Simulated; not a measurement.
Fe2O3 (Hematite): single point with PBE0

The system is Fe2O3 (Hematite).

```
CELL_PARAMETERS angstrom
2.51900 1.45435 4.59067
-2.51900 1.45435 4.59067
0.00000 -2.90869 4.59067
ATOMIC_POSITIONS crystal
Fe 0.35530 0.35530 0.35530
Fe 0.14470 0.14470 0.14470
Fe 0.64470 0.64470 0.64470
Fe 0.85530 0.85530 0.85530
O 0.55590 0.25000 0.94410
O 0.25000 0.94410 0.55590
O 0.94410 0.55590 0.25000
O 0.44410 0.75000 0.05590
O 0.75000 0.05590 0.44410
O 0.05590 0.44410 0.75000
```

```
Program             : unnamed code
Task                : single point
Functional          : PBE0
Potentials or basis : built-in PAW
Cutoff              : 420 eV (not typed: the program's choice for these potentials)
k mesh              : 4 × 4 × 4
Occupations         : fermi-dirac, width 0.05 eV
Spin                : collinear spin, ferromagnetic start
Starting moments    : [3.0, 3.0, 3.0, 3.0, 0.0, 0.0, 0.0, 0.0, 0.0, 0.0] μB
```

| Quantity | Value |
| --- | --- |
| Pressure | 4.0 GPa |
| Largest force | 0.153 eV/Å |
| Band gap on the k mesh | 3.02 eV, indirect (least direct gap 3.33 eV) |
| Net moment | 20.00 μB per cell |
| Absolute moment | 20.02 μB per cell |
| Site moments | Fe +4.02; O +0.39 μB |

Forces in eV/Å, atoms in the order of the input:
```
Fe   0.000  0.000 -0.153
Fe   0.000  0.000  0.153
Fe   0.000  0.000  0.153
Fe   0.000  0.000 -0.153
O   -0.061 -0.106  0.000
O   -0.061  0.106  0.000
O    0.122  0.000  0.000
O    0.061  0.106  0.000
O    0.061 -0.106  0.000
O   -0.122  0.000  0.000
```

Stress tensor (GPa, compression positive):
```
5.17 0.00 0.00
0.00 5.17 0.00
0.00 0.00 1.79
```

Levels at points of the mesh, in eV from the valence-band top:
Spin up:
```tsv
k point	band 56	band 57	band 58	band 59	band 60	band 61	band 62	band 63	band 64	band 65
(0.00, 0.00, 0.00)	-1.26	-0.65	-0.65	0.00	0.00	6.42	10.40	12.78	13.16	13.80
(0.00, 0.00, -0.50)	-1.34	-1.08	-1.08	-0.52	-0.52	9.90	9.90	11.36	11.36	13.19
(0.00, -0.50, -0.50)	-1.65	-0.87	-0.38	-0.35	-0.33	10.40	10.60	11.59	11.63	12.50
(-0.50, -0.50, -0.50)	-1.83	-0.46	-0.46	-0.46	-0.46	9.15	9.15	13.29	13.29	14.03
```
Spin down:
```tsv
k point	band 37	band 38	band 39	band 40	band 41	band 42	band 43	band 44
(0.00, 0.00, 0.00)	-2.17	-1.12	-1.12	-1.07	3.35	3.46	3.46	3.83
(0.00, 0.00, -0.50)	-2.23	-2.23	-1.25	-1.25	3.17	3.17	3.93	3.93
(0.00, -0.50, -0.50)	-2.15	-2.14	-1.80	-1.42	3.25	3.34	3.52	3.54
(-0.50, -0.50, -0.50)	-1.77	-1.77	-1.77	-1.77	3.77	3.77	3.77	3.77
```

Wall time 84 s on 1 × NVIDIA H100 80GB HBM3 with 2 threads of AMD EPYC 7R13 Processor (Zen 3), on a shared host, peak memory 2.6 GiB.

Caveat: the magnetic or orbital state may not be the lowest; the pressure holds a Pulay correction of +0.7 GPa for the finite cutoff; only a ferromagnetic start was run, and an antiferromagnetic order may lie lower in energy; the PAW data sets come from PBE, with cores solved anew for the run's functional, which leaves a small shift of forces and pressure; the thresholds are loose for stress. A k mesh can miss the band edges.
